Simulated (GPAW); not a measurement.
Crystal: TiO.

```
CELL_PARAMETERS angstrom
3.03100 0.00000 0.00000
-1.51550 2.62492 0.00000
0.00000 0.00000 3.23770
ATOMIC_POSITIONS crystal
Ti 0.66667 0.33333 0.00000
O 0.00000 0.00000 0.50000
```

Base run:

| Quantity | Value |
| --- | --- |
| Program | GPAW 26.7.0 |
| Functional | PBEsol |
| Potentials or basis | PAW data sets generated in the run's folder for this functional |
| Cutoff | 800 eV |
| Basis | pw |
| k mesh | 10 × 10 × 8 |
| Occupations | fermi-dirac, width 0.05 eV |
| Spin | no spin polarisation |

Its results: pressure -40.3 GPa.

Task: The run is repeated on the same cell with these changes: functional from PBEsol to BLYP; band points from 60 to 80. What comes out?

Result: Pressure -30.8 GPa.

Caveats: the pressure on the cell as given is tens of GPa.

Timing: of two timed runs behind this (inputs of 2 atoms), the shorter took 36 s of wall time and the longer 49 s, on one thread of Arm Neoverse V2 or Intel Xeon Platinum 8375C (Ice Lake). The hosts were shared with other jobs, which can slow a run.
